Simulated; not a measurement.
(110) slab cut from the bulk of GeP, I4mm (No. 107); the slab's formula is GeP:

```xyz
10
Lattice="3.8214 0.0000 0.0000 0.4926 3.7895 0.0000 0.0000 0.0000 25.0878" Properties=species:S:1:pos:R:3 pbc="T T T"
Ge    2.1415    1.8811    7.5000
P     0.3305    0.2903    7.5000
Ge    4.2985    3.7758   10.0219
P     2.4875    2.1850   10.0219
Ge    2.1415    1.8811   12.5439
P     0.3305    0.2903   12.5439
Ge    4.2985    3.7758   15.0658
P     2.4875    2.1850   15.0658
Ge    2.1415    1.8811   17.5878
P     0.3305    0.2903   17.5878
```

These are results of DFT PBE, scalar-relativistic, plane waves, PAW, not measurements. Cutoff 420 eV; k points 9×9×1 on the computed 10-atom cell (Γ-centred); Gaussian smearing, width 0.10 eV; no spin polarisation. The cell repeats along c with a dipole correction in the vacuum.

**Question.** What forces act on the atoms?

**Answer.**
```tsv
atom	Fx (eV/Å)	Fy (eV/Å)	Fz (eV/Å)
Ge1	-0.032	-0.028	0.516
P2	0.039	0.034	0.020
Ge3	-0.005	-0.004	-0.338
P4	-0.034	-0.030	-0.252
Ge5	-0.090	-0.079	0.000
P6	0.153	0.134	0.000
Ge7	-0.005	-0.004	0.338
P8	-0.034	-0.030	0.252
Ge9	-0.032	-0.028	-0.516
P10	0.039	0.034	-0.020
```

Wall-clock times: PBE cell relaxation (2 atoms), 27 s on 4 threads of Intel Xeon at 2.3 GHz; PBE single point (10 atoms), 61 s on one thread (processor not recorded). The times give a sense of scale, and aren't a controlled comparison. Some hosts were shared with other jobs. The program was a development build.
